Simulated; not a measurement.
Crystal: Mo.

```
Mo
1.0
    -1.58381    1.58381    1.58381
     1.58381   -1.58381    1.58381
     1.58381    1.58381   -1.58381
Mo
1
Direct
  0.00000 0.00000 0.00000
```

Base run:

- Program: an electronic-structure code
- Functional: LDA
- Potentials or basis: all-electron LAPW, scalar-relativistic
- Cutoff: 248 eV (chosen from the basis error)
- Basis error allowed: 0.001 eV/atom
- k mesh: 12 × 12 × 12
- Occupations: fermi-dirac, width 0.05 eV
- Spin: no spin polarisation

Its results: pressure -14.1 GPa.

Problem. After a change of settings the same cell gave: pressure -9.6 GPa. Which change was it?
A. functional from LDA to PBEsol
B. functional from LDA to PBE
C. functional from LDA to r2SCAN

Solution. A.

PBEsol binds less tightly than LDA, so the same cell stands under more pressure.

Run times: 4 timed runs behind this took 16 to 20 s of wall time each, on one thread of Intel Xeon at 2.5 GHz (Skylake/Cascade Lake). The hosts were shared with other jobs. The program was a development build.
